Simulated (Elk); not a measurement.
Crystal: AlAs.

```xyz
2
Lattice="0.0000 2.8304 2.8304 2.8304 0.0000 2.8304 2.8304 2.8304 0.0000" Properties=species:S:1:pos:R:3 pbc="T T T"
As    4.2456    4.2456    4.2456
Al    0.0000    0.0000    0.0000
```

Base run:

* Program: Elk 11.2.3 (patched build)
* Functional: LDA
* Potentials or basis: APW+lo
* rgkmax: 8
* k mesh: 8 × 8 × 8
* Occupations: fermi-dirac, width 0.05 eV
* Spin: no spin polarisation

Its results: band gap on the k mesh 1.35 eV, indirect (least direct gap 1.84 eV).

**Question.** The run is repeated on the same cell with these changes: functional from LDA to TB-mBJ. What comes out?

**Answer.** Band gap on the k mesh 2.17 eV, indirect (least direct gap 3.16 eV).

Caveats: some core charge leaks from the spheres; this is a model potential without an energy functional, so only levels have meaning (some runs).

Timing: of two timed runs behind this (inputs of 2 atoms), the shorter took 13 s of wall time and the longer 47 s, on 4 threads of Intel Xeon Platinum 8488C (Sapphire Rapids). The hosts were shared, so the times are rough.
